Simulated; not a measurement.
# B2Ru: frozen-core PAW against all-electron methods

```xyz
6
Lattice="2.8650 0.0000 0.0000 0.0000 4.6450 0.0000 0.0000 0.0000 4.0450" Properties=species:S:1:pos:R:3 pbc="T T T"
B     0.0000    3.7578    1.4602
B     0.0000    0.8872    1.4602
B     1.4325    1.4353    2.5848
B     1.4325    3.2097    2.5848
Ru    0.0000    0.0000    3.4350
Ru    1.4325    2.3225    0.6100
```

Atoms are numbered in the order listed.

The cell is COD entry 1510818, as deposited and not checked against the literature; nothing was relaxed.

Methods: DFT, PBE, PAW with the program's default frozen-core files, scalar-relativistic; DFT, PBE, all-electron LAPW, scalar-relativistic.

For PAW: a Γ-centred 10×6×7 k mesh, Fermi–Dirac smearing of 0.03 eV, cutoff 420 eV, no spin polarisation. LAPW targets a basis error of 0.5 meV/atom. The runs share mesh, smearing and spin set-up. Plane-wave (PAW) pressures include the program's estimate of the Pulay term.

Stress and pressure are positive in compression.

Levels count from the Fermi level.

PAW results:

```
                      quantity     PAW
                pressure (GPa)    1.87
               stress xx (GPa)    0.27
               stress yy (GPa)    3.02
               stress zz (GPa)    2.33
         force on B1, y (eV/Å)  -0.402
        force on Ru5, z (eV/Å)  -0.279
highest filled level at Γ (eV)  -0.010
  lowest empty level at Γ (eV)   1.749
highest filled level at Z (eV)  -0.743
  lowest empty level at Z (eV)   0.806
highest filled level at T (eV)  -1.333
  lowest empty level at T (eV)   0.292
```

(1) What does all-electron LAPW give for the same quantities?

Results:

(1) 
```
                      quantity    LAPW
                pressure (GPa)    1.80
               stress xx (GPa)    0.23
               stress yy (GPa)    2.95
               stress zz (GPa)    2.24
         force on B1, y (eV/Å)  -0.400
        force on Ru5, z (eV/Å)  -0.279
highest filled level at Γ (eV)  -0.010
  lowest empty level at Γ (eV)   1.752
highest filled level at Z (eV)  -0.745
  lowest empty level at Z (eV)   0.807
highest filled level at T (eV)  -1.334
  lowest empty level at T (eV)   0.292
```

Run times: of two timed runs behind this (inputs of 6 atoms), the shorter took 27 s of wall time and the longer 68 s, on 2 threads (processor not recorded). Launch command: `dft run input.yaml --threads 2 --pin off --max-ram 6144MiB --backend cpu --events-out ev --progress --plain --runs-dir out`. The program was a development build.
